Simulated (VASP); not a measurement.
# Nb2N (P-3m1) in VASP: a series of runs

The runs below take Nb2N through single point, with PBE.

Program: VASP 6.6.1. These are calculated values, not measurements. Logs are shortened: lines on timing, memory, paths and dates and some standing lists are left out, and cuts for length are marked.

### 1 The structure

Symmetry: P-3m1, No. 164, trigonal system. The conventional cell has a = 3.157 Å, b = 3.157 Å, c = 4.857 Å, α = 90.00°, β = 90.00°, γ = 120.00°. Around Nb (site symmetry 3m) lie 3 N at 2.18 Å. Around N (site symmetry -3m) lie 6 Nb at 2.18 Å.

The cell comes from a database or a generator and needn't be the stable form of this composition.

### 2 Single point, PBE

The input, INCAR:

```
SYSTEM = Nb2N
PREC = Accurate
ENCUT = 520
EDIFF = 1E-7
ISMEAR = 0
SIGMA = 0.1
LREAL = .FALSE.
LASPH = .TRUE.
NELM = 80
ALGO = Normal
ISIF = 2
LWAVE = .FALSE.
LCHARG = .TRUE.
GGA = PE
LELF = .TRUE.
LVHAR = .TRUE.
NBANDS = 22
```

The input, KPOINTS:

```
Automatic mesh
0
G
  6 6 4
  0 0 0
```

The input, POSCAR:

```
Nb2N
1.0
    3.1574200603      0.0000000000      0.0000000000
   -1.5787100301      2.7344059826      0.0000000000
    0.0000000000      0.0000000000      4.8566930000
Nb N
2 1
Direct
    0.6666666700      0.3333333300      0.2524200000
    0.3333333300      0.6666666700      0.7475800000
    0.0000000000      0.0000000000      0.5000000000
```

Potentials or basis: VASP PAW PBE potentials, release 64 (Nb_sv, N).

On the command line:

```bash
> cat potpaw_PBE.64/Nb_sv/POTCAR potpaw_PBE.64/N/POTCAR > POTCAR
> mpirun -np 1 vasp_std > vasp.out
```

OUTCAR:

```text
SYSTEM = Nb2N
   PREC = Accurate
   ENCUT = 520
   EDIFF = 1E-7
   ISMEAR = 0
   LREAL = .FALSE.
   LASPH = .TRUE.
   NELM = 80
   ISIF = 2
   GGA = PE

 ion  position               nearest neighbor table
   1  0.667  0.333  0.252-   3 2.18   3 2.18   3 2.18   2 3.02   2 3.02   2 3.02
   2  0.333  0.667  0.748-   3 2.18   3 2.18   3 2.18   1 3.02   1 3.02   1 3.02
   3  0.000  0.000  0.500-   1 2.18   2 2.18   2 2.18   1 2.18   1 2.18   2 2.18

  LATTYP: Found a hexagonal cell.
 ALAT       =     3.1574200603
 C/A-ratio  =     1.5381839943

  Lattice vectors:

 A1 = (   3.1574200603,   0.0000000000,   0.0000000000)
 A2 = (  -1.5787100301,   2.7344059826,   0.0000000000)
 A3 = (   0.0000000000,   0.0000000000,   4.8566930000)

Analysis of symmetry for initial positions (statically):
=====================================================================
 Subroutine PRICEL returns:
 Original cell was already a primitive cell.

 Routine SETGRP: Setting up the symmetry group for a
 hexagonal supercell.

 Subroutine GETGRP returns: Found 12 space group operations
 (whereof 12 operations were pure point group operations)
 out of a pool of 24 trial point group operations.

The static configuration has the point symmetry D_3d.

Analysis of symmetry for dynamics (positions and initial velocities):
=====================================================================
 Subroutine PRICEL returns:
 Original cell was already a primitive cell.

 Routine SETGRP: Setting up the symmetry group for a
 hexagonal supercell.

 Subroutine GETGRP returns: Found 12 space group operations
 (whereof 12 operations were pure point group operations)
 out of a pool of 24 trial point group operations.

The dynamic configuration has the point symmetry D_3d.

 Subroutine INISYM returns: Found 12 space group operations
 (whereof 12 operations are pure point group operations),
 and found     1 'primitive' translations

----------------------------------------------------------------------------------------

                                     Primitive cell

  volume of cell :      41.9311

  direct lattice vectors                    reciprocal lattice vectors
     3.157420060  0.000000000  0.000000000     0.316714273  0.182855071  0.000000000
    -1.578710030  2.734405983  0.000000000     0.000000000  0.365710142  0.000000000
     0.000000000  0.000000000  4.856693000     0.000000000  0.000000000  0.205901423

  length of vectors
     3.157420060  3.157420060  4.856693000     0.365710142  0.365710142  0.205901423

  position of ions in fractional coordinates (direct lattice)
     0.666666670  0.333333330  0.252420000
     0.333333330  0.666666670  0.747580000
     0.000000000  0.000000000  0.500000000

  ion indices of the primitive-cell ions
   primitive index   ion index
                 1           1
                 2           2
                 3           3

----------------------------------------------------------------------------------------

 KPOINTS: Automatic mesh

Automatic generation of k-mesh.
 Grid dimensions read from file:
 generate k-points for:    6    6    4

 Generating k-lattice:

  Cartesian coordinates                     Fractional coordinates (reciprocal lattice)
     0.052785712  0.030475845  0.000000000     0.166666667  0.000000000  0.000000000
     0.000000000  0.060951690  0.000000000     0.000000000  0.166666667  0.000000000
     0.000000000  0.000000000  0.051475356     0.000000000  0.000000000  0.250000000

  Length of vectors
     0.060951690  0.060951690  0.051475356

  Shift w.r.t. Gamma in fractional coordinates (k-lattice)
     0.000000000  0.000000000  0.000000000

 Subroutine IBZKPT returns following result:
 ===========================================

 Found     24 irreducible k-points:

 Following reciprocal coordinates:
            Coordinates               Weight
  0.000000  0.000000  0.000000      1.000000
  0.166667  0.000000  0.000000      6.000000
  0.333333 -0.000000  0.000000      6.000000
  0.500000 -0.000000  0.000000      3.000000
  0.166667  0.166667  0.000000      6.000000
  0.333333  0.166667  0.000000     12.000000
[... 16 lines left out ...]
  0.333333  0.166667  0.500000     12.000000
  0.333333  0.333333  0.500000      2.000000
   k-points           NKPTS =     24   k-points in BZ     NKDIM =     24   number of bands    NBANDS=     22
   number of dos      NEDOS =    301   number of ions     NIONS =      3
   total plane-waves  NPLWV =  20736
   dimension x,y,z NGX =    24 NGY =   24 NGZ =   36
   dimension x,y,z NGXF=    48 NGYF=   48 NGZF=   72
   ions per type =               2   1
   NGX,Y,Z   is equivalent  to a cutoff of  12.64, 12.64, 12.32 a.u.
   NGXF,Y,Z  is equivalent  to a cutoff of  25.27, 25.27, 24.65 a.u.
 SYSTEM =  Nb2N
   PREC   = accura    normal or accurate (medium, high low for compatibility)
   ISTART =      0    job   : 0-new  1-cont  2-samecut
   ICHARG =      2    charge: 1-file 2-atom 10-const
   ISPIN  =      1    spin polarized calculation?
   LNONCOLLINEAR =      F non collinear calculations
   LSORBIT =      F    spin-orbit coupling
   LASPH  =      T    aspherical Exc in radial PAW
   ENCUT  =  520.0 eV  38.22 Ry    6.18 a.u.   5.87  5.87  9.03*2*pi/ulx,y,z
   NELM   =     80;   NELMIN=  2; NELMDL= -5     # of ELM steps
   EDIFF  = 0.1E-06   stopping-criterion for ELM
   LREAL  =      F    real-space projection
   EDIFFG = 0.1E-05   stopping-criterion for IOM
   NSW    =      0    number of steps for IOM
   IBRION =     -1    ionic relax: 0-MD 1-quasi-New 2-CG
   NFREE  =      0    steps in history (QN), initial steepest desc. (CG)
   ISIF   =      2    stress and relaxation
   ISYM   =      2    0-nonsym 1-usesym 2-fastsym
   POTIM  = 0.5000    time-step for ionic-motion
   TEBEG  =    0.0;   TEEND  =   0.0 temperature during run
   PSTRESS=    0.0 pullay stress
   NELECT =      31.0000    total number of electrons
   NUPDOWN=      -1.0000    fix difference up-down
   EMIN   =  10.00;   EMAX   =-10.00  energy-range for DOS
   EFERMI =   0.00;   METHOD = LEGACY
   ISMEAR =     0;   SIGMA  =   0.10  broadening in eV -4-tet -1-fermi 0-gaus
   EFERMI_NEDOS =   21; number of points for ismear=-14 and -15
   IALGO  =     38    algorithm
   IMIX   =      4    mixing-type and parameters
     AMIX     =   0.40;   BMIX     =  1.00
     AMIX_MAG =   1.60;   BMIX_MAG =  1.00
  volume/ion in A,a.u.               =      13.98        94.32
  Fermi-wavevector in a.u.,A,eV,Ry     =   1.480301  2.797363 29.814328  2.191291
  Thomas-Fermi vector in A             =   2.594352
   LORBIT       =      0    0 simple, 1 ext, 2 COOP (PROOUT), +10 PAW based schemes
   GGA     = PE    functional components
   LHFCALC =     F    Hartree Fock is set to
   AEXX    =    0.0000 exact exchange contribution
   IVDW    =     0    specifies the selected vdW correction
   LEPSILON=     F    determine dielectric tensor
   LRPA    =     F    only Hartree local field effects (RPA)
 non-spin polarized calculation
 Gauss-broadening in eV      SIGMA  =   0.10
  energy-cutoff  :      520.00
  volume of cell :       41.93
 maximum number of plane-waves:      1146
   NGX = 11   NGY = 11   NGZ = 19

 number of electron      30.9999998 magnetization

 Free energy of the ion-electron system (eV)
  ---------------------------------------------------
  ext. energy  EPLUGINS =         0.00000000
  ---------------------------------------------------
  free energy    TOTEN  =       -31.26787269 eV

  energy without entropy =      -31.25992522  energy(sigma->0) =      -31.26389896

 E-fermi :  11.7582     XC(G=0): -12.6093

 val. band max:       11.7478788130   @ k =   0.0000   0.3333   0.2500
 cond. band min:      11.7932162138   @ k =   0.0000   0.0000   0.0000
 fundamental gap:      0.0453374008
 Fermi energy:        11.7582172879

 k-point     1 :       0.0000    0.0000    0.0000
  band No.  band energies     occupation
      1     -43.8470      2.00000
      2     -43.6811      2.00000
      3     -20.4236      2.00000
      4     -19.6329      2.00000
      5     -19.6329      2.00000
      6     -19.4924      2.00000
[... 14 lines left out ...]
     21      12.8875      0.00000
     22      17.2846      0.00000

 k-point     2 :       0.1667    0.0000    0.0000
  band No.  band energies     occupation
      1     -43.8200      2.00000
      2     -43.6737      2.00000
      3     -20.3391      2.00000
      4     -19.7968      2.00000
      5     -19.6928      2.00000
      6     -19.6441      2.00000
[... 14 lines left out ...]
     21      14.5750      0.00000
     22      16.2878      0.00000

 k-point     3 :       0.3333   -0.0000    0.0000
  band No.  band energies     occupation
      1     -43.7597      2.00000
      2     -43.6643      2.00000
      3     -20.1959      2.00000
      4     -20.0761      2.00000
      5     -19.9082      2.00000
      6     -19.7977      2.00000
[... 14 lines left out ...]
     21      15.5505      0.00000
     22      16.4050      0.00000

 k-point     4 :       0.5000   -0.0000    0.0000
  band No.  band energies     occupation
      1     -43.7214      2.00000
      2     -43.6676      2.00000
      3     -20.3208      2.00000
      4     -20.0749      2.00000
      5     -19.9234      2.00000
      6     -19.8462      2.00000
[... 14 lines left out ...]
     21      15.3208      0.00000
     22      15.3787      0.00000

 k-point     5 :       0.1667    0.1667    0.0000
  band No.  band energies     occupation
      1     -43.7760      2.00000
      2     -43.6655      2.00000
      3     -20.2050      2.00000
      4     -19.9566      2.00000
      5     -19.9456      2.00000
      6     -19.7048      2.00000
[... 417 lines left out ...]
 k-point    22 :       0.1667    0.1667    0.5000
  band No.  band energies     occupation
      1     -43.7303      2.00000
      2     -43.7117      2.00000
      3     -20.1993      2.00000
      4     -20.0592      2.00000
      5     -19.7458      2.00000
      6     -19.6930      2.00000
[... 14 lines left out ...]
     21      15.3763      0.00000
     22      15.9086      0.00000

 k-point    23 :       0.3333    0.1667    0.5000
  band No.  band energies     occupation
      1     -43.6990      2.00000
      2     -43.6900      2.00000
      3     -20.3124      2.00000
      4     -20.2288      2.00000
      5     -19.8760      2.00000
      6     -19.8059      2.00000
[... 14 lines left out ...]
     21      15.5495      0.00000
     22      16.7442      0.00000

 k-point    24 :       0.3333    0.3333    0.5000
  band No.  band energies     occupation
      1     -43.6856      2.00000
      2     -43.6856      2.00000
      3     -20.1906      2.00000
      4     -20.1906      2.00000
      5     -20.1090      2.00000
      6     -19.9544      2.00000
[... 14 lines left out ...]
     21      16.3426      0.00000
     22      16.5177      0.00000

------------------------ aborting loop because EDIFF is reached ----------------------------------------

  FORCE on cell =-STRESS in cart. coord.  units (eV):
  Direction    XX          YY          ZZ          XY          YZ          ZX
  --------------------------------------------------------------------------------------
  -------------------------------------------------------------------------------------
  Total       -1.0249304     -1.0249304     -0.8603768     -0.0000000      0.0000000      0.0000000
  in kB      -39.1623674    -39.1623674    -32.8748105     -0.0000000      0.0000000      0.0000000
  external PRESSURE =     -37.0665151 kB  Pullay stress =       0.0000000 kB

 VOLUME and BASIS-vectors are now :
 -----------------------------------------------------------------------------
  energy-cutoff  :      520.00
  volume of cell :       41.93
      direct lattice vectors                 reciprocal lattice vectors
     3.157420060  0.000000000  0.000000000     0.316714273  0.182855071  0.000000000
    -1.578710030  2.734405983  0.000000000     0.000000000  0.365710142  0.000000000
     0.000000000  0.000000000  4.856693000     0.000000000  0.000000000  0.205901423

 POSITION                                       TOTAL-FORCE (eV/Angst)
 -----------------------------------------------------------------------------------
      1.57871      0.91147      1.22593         0.000000     -0.000000      0.336812
     -0.00000      1.82294      3.63077        -0.000000      0.000000     -0.336812
      0.00000      0.00000      2.42835        -0.000000      0.000000      0.000000
 -----------------------------------------------------------------------------------
    total drift:                               -0.000000     -0.000000      0.000000

  FREE ENERGIE OF THE ION-ELECTRON SYSTEM (eV)
  ---------------------------------------------------
  free  energy   TOTEN  =       -31.2678726881 eV

  energy  without entropy=      -31.2599252243  energy(sigma->0) =      -31.26389896
```

It took 20 s on 1 thread of Intel Xeon Platinum 8488C (Sapphire Rapids), shared host; peak memory 0.15 GiB.

Results:

- Free energy: -31.2679 eV
- Pressure: -3.7 GPa
- Largest force: 0.337 eV/Å
- Band gap on the k mesh: none (metal or under the smearing width)

Forces in eV/Å, atoms in the order of the input:
```
Nb   0.000  0.000  0.337
Nb   0.000  0.000 -0.337
N    0.000  0.000  0.000
```

Stress tensor (GPa, compression positive):
```
-3.92  0.00  0.00
 0.00 -3.92  0.00
 0.00  0.00 -3.29
```

Caveat: the k mesh is coarse (spacing up to 0.38 Å⁻¹), so the values aren't converged.

### 3 Single point, PBE

The input, INCAR:

```
ALGO = Fast ; EDIFF = 1E-6
ENCUT = 520 ; GGA = PE
ISIF = 2 ; ISMEAR = 0
LASPH = True ; LCHARG = True
LELF = True ; LREAL = False
LVHAR = True ; LWAVE = False
NBANDS = 22 ; NELM = 100
PREC = Accurate ; SIGMA = 0.1
```

The input, KPOINTS:

```
k-points
0
Gamma
  9 9 6
```

POSCAR is that of step 2.

Potentials or basis: VASP PAW PBE potentials, release 64 (Nb_sv, N).

On the command line:

```bash
> cat potpaw_PBE.64/Nb_sv/POTCAR potpaw_PBE.64/N/POTCAR > POTCAR
> mpirun -np 1 vasp_std > vasp.out
```

Wall time 77 s (1 thread of Intel Xeon Platinum 8488C (Sapphire Rapids), shared host); peak memory 0.17 GiB.

It converged, with:

| Property | Result |
| --- | --- |
| Free energy | -31.2743 eV |
| Pressure | -4.0 GPa |
| Largest force | 0.305 eV/Å |
| Band gap on the k mesh | none (metal or under the smearing width) |

Forces in eV/Å, atoms in the order of the input:
```
Nb   0.000  0.000  0.305
Nb   0.000  0.000 -0.305
N    0.000  0.000  0.000
```

Stress tensor (GPa, compression positive):
```
-4.48  0.00  0.00
 0.00 -4.48  0.00
 0.00  0.00 -3.01
```

Levels at points of the mesh, in eV from the Fermi level:
```csv
k point,band 12,band 13,band 14,band 15,band 16,band 17,band 18,band 19
"(0.00, 0.00, 0.00)",-5.72,-3.31,-0.41,-0.32,-0.32,0.07,0.07,0.66
"(0.00, 0.00, 0.50)",-5.87,-1.95,-1.78,-1.09,-1.09,1.75,1.75,1.87
```

[end of part 1 of 2]
